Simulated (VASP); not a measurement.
The system is TiClO.

```xyz
6
Lattice="3.3800 0.0000 0.0000 0.0000 3.7900 0.0000 0.0000 0.0000 8.0300" Properties=species:S:1:pos:R:3 pbc="T T T"
Ti    1.6900    0.0000    7.0503
Ti    0.0000    1.8950    0.9797
Cl    0.0000    0.0000    5.4604
Cl    1.6900    1.8950    2.5696
O     0.0000    0.0000    0.5220
O     1.6900    1.8950    7.5080
```

* Program: VASP 6.6.1
* Task: relaxation of cell and atoms
* Functional: PBE
* Potentials or basis: VASP PAW PBE potentials, release 64 (Ti_sv, Cl, O)
* Cutoff: 600 eV
* k mesh: 6 × 5 × 3
* Occupations: fermi-dirac, width 0.05 eV
* Spin: no spin polarisation
* Hubbard terms: Ti d U = 5 eV

At the start: pressure 8.6 GPa; volume 17.14 Å³/atom.

Where does the relaxation end?

Over 38 steps the energy falls by 89.3 meV/atom and the volume is 18.71 Å³/atom (+9.1 %); space group Pmmn (No. 59, to 0.05 Å).

Step by step:
```tsv
step	energy change (eV)	largest force (eV/Å)	pressure (GPa)	volume (Å³)
1	0.0000	1.8882	8.56	102.87
2	-0.1717	0.9556	-6.83	117.06
3	-0.3563	0.2957	-1.45	110.71
4	-0.4445	0.0964	-1.16	109.61
5	-0.4946	0.1764	-0.55	108.22
6	-0.4961	0.2408	-0.37	107.90
7	-0.5189	0.1296	0.49	106.80
8	-0.5200	0.1097	0.75	106.49
9	-0.5213	0.1756	-0.60	107.84
10	-0.5230	0.0778	-0.02	107.26
11	-0.5240	0.0719	0.04	107.37
12	-0.5251	0.0890	0.14	107.70
13	-0.5256	0.0929	0.10	107.84
14	-0.5266	0.1044	0.02	108.23
15	-0.5262	0.1456	-0.14	109.03
16	-0.5268	0.1148	-0.09	108.57
17	-0.5277	0.1074	-0.02	108.70
18	-0.5294	0.0847	0.09	109.10
19	-0.5288	0.2668	0.34	109.90
20	-0.5298	0.1353	0.14	109.43
21	-0.5312	0.1061	0.13	109.79
22	-0.5335	0.0177	0.01	110.89
23	-0.5307	0.1713	-0.23	113.09
24	-0.5337	0.0515	-0.10	111.44
25	-0.5350	0.0531	0.04	111.86
26	-0.5351	0.0530	0.07	112.00
27	-0.5349	0.0542	0.13	112.29
28	-0.5351	0.0532	0.06	112.07
29	-0.5351	0.0531	0.06	112.04
30	-0.5351	0.0531	0.05	112.02
31	-0.5354	0.0341	0.04	112.13
32	-0.5355	0.0425	-0.04	112.28
33	-0.5355	0.0328	-0.05	112.24
34	-0.5355	0.0243	-0.06	112.21
35	-0.5355	0.0102	0.04	112.15
36	-0.5355	0.0055	0.06	112.12
37	-0.5356	0.0037	0.05	112.19
38	-0.5356	0.0098	0.01	112.24
```

Final structure:
```
Ti Cl O
1.0
     3.17255    0.00000    0.00000
     0.00000    3.89933    0.00000
     0.00000    0.00000    9.07290
Ti Cl O
2 2 2
Direct
  0.50000 0.00000 0.88630
  0.00000 0.50000 0.11370
  0.00000 0.00000 0.68579
  0.50000 0.50000 0.31421
  0.00000 0.00000 0.05962
  0.50000 0.50000 0.94038
```

Caveat: this functional lacks dispersion, which binds the layers, so the pressure and a relaxed spacing across them are unreliable; U without spin polarisation on a metal has little footing.

Time and hardware: the PBE+U cell relaxation behind this (6 atoms in its input) needed 23 min on one MPI rank of Intel Xeon Platinum 8375C (Ice Lake). The command was `mpirun -np 1 vasp_std > vasp.out`. The host was shared, so the time is rough.
